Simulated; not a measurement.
**KNi2S2 (I4/mmm): equation of state**

An exercise on one series of results from a longer session: the logs are not shown, and one member is left open.

Program: an electronic-structure code. Level of theory: DFT PBE, scalar-relativistic, plane waves, PAW. These are calculated values, not measurements.

## The system as given

It takes space group I4/mmm (No. 139, tetragonal). Conventional cell: a = 3.805 Å, b = 3.805 Å, c = 12.773 Å, α = 90.00°, β = 90.00°, γ = 90.00°. Around K (site symmetry 4/mmm) lie 8 S at 3.33 Å and 8 Ni at 3.72 Å and 4 K at 3.81 Å. Ni (site symmetry -4m2) is surrounded by 4 S at 2.27 Å. Around S (site symmetry 4mm) lie 4 Ni at 2.27 Å.

Coordinates:

```
CELL_PARAMETERS angstrom
3.80508 0.00000 0.00000
0.00000 3.80508 0.00000
0.00000 0.00000 12.77315
ATOMIC_POSITIONS crystal
K 0.00000 0.00000 0.00000
Ni 0.00000 0.50000 0.25000
Ni 0.50000 0.00000 0.25000
S 0.00000 0.00000 0.34683
S 0.00000 0.00000 0.65318
K 0.50000 0.50000 0.50000
Ni 0.50000 0.00000 0.75000
Ni 0.00000 0.50000 0.75000
S 0.50000 0.50000 0.84682
S 0.50000 0.50000 0.15317
```

An earlier run at PBE left this cell at 18.494 Å³/atom and -0.01 GPa (10×10×4 mesh). The large moments point both ways and cancel.

Volume factors to run: 0.980, 1.020, 0.960, 1.040.

The first run:

File input.yaml:

```yaml
crystal:
  lattice:
    - [3.7795376043, 0.0, 0.0]
    - [0.0, 3.7795376043, 0.0]
    - [0.0, 0.0, 12.6874194997]
  atoms:
    - { symbol: K, position: [0.0, 0.0, -1.5087e-06] }
    - { symbol: Ni, position: [0.0, 0.5, 0.25], spin: 0.67 }
    - { symbol: Ni, position: [0.5, 0.0, 0.25], spin: 0.67 }
    - { symbol: S, position: [0.0, 0.0, 0.3468250655] }
    - { symbol: S, position: [0.0, 0.0, 0.6531752473] }
    - { symbol: K, position: [0.5, 0.5, 0.5000015087] }
    - { symbol: Ni, position: [0.5, 1.0, 0.75], spin: -0.67 }
    - { symbol: Ni, position: [1.0, 0.5, 0.75], spin: -0.67 }
    - { symbol: S, position: [0.5, 0.5, 0.8468247527] }
    - { symbol: S, position: [0.5, 0.5, 1.1531749345] }
basis:
  ecutwfc: 420
  ecutrho_ratio: 4
kpoints:
  mp_grid: { grid: [10, 10, 4] }
hamiltonian:
  xc: pbe
scf:
  occupations: { method: gaussian, width: 0.05 }
output:
  forces: true
  stress: true
  eigenvalues: true
  populations: true
magnetization:
  spin_polarized: true
relax:
  f_tol: 0.01
  max_steps: 40
  cell: { stress_tol: 0.1, fix: [volume] }
```

Command:

```sh
dft run input.yaml --threads 4 --pin off --max-ram 10240MiB --backend cpu --events-out ev --progress --plain --runs-dir out
```

Steps of the session up to this table: At 0.980 of the relaxed volume; At 1.020 of the relaxed volume; Scaling the volume by 0.960; Volume × 1.040.

One table of the session follows, with a row left open; its other results are not shown here.

It belongs to the step «The fit». 

```
volume (Å³/atom)  energy (meV/atom)  pressure (GPa)  moment of atom 2 (μB)
          17.754               3.90            1.81                   0.53
          18.124                  ?               ?                      ?
          18.494               0.00           -0.01                   0.61
          18.864               0.78           -0.72                   0.66
          19.233               3.12           -1.38                   0.69
```

**Question.** Estimate the row for volume (Å³/atom) = 18.124.

Worked estimate for «energy (meV/atom)». A straight line through the neighbours (17.754, 3.90) and (18.494, 0.00) gives 3.90 + (0.00 − 3.90) × (18.124 − 17.754) / (18.494 − 17.754) = 1.95; a parabola fitted to 3 rows on both sides gives 1.04.

The run gave: energy (meV/atom): 0.89; pressure (GPa): 0.85; moment of atom 2 (μB): 0.56. In «energy (meV/atom)» the line misses by +1.06 and the parabola by +0.15.

Caveats from the session: Warnings in the runs' records: stability check not made.

Run times: 5 of the runs behind this (inputs of 10 atoms) needed 2.3 to 3.4 min of wall time each (median 3 min), on 4 threads of Arm Neoverse V1. The hosts were shared, so the times are rough. The program was a development build.
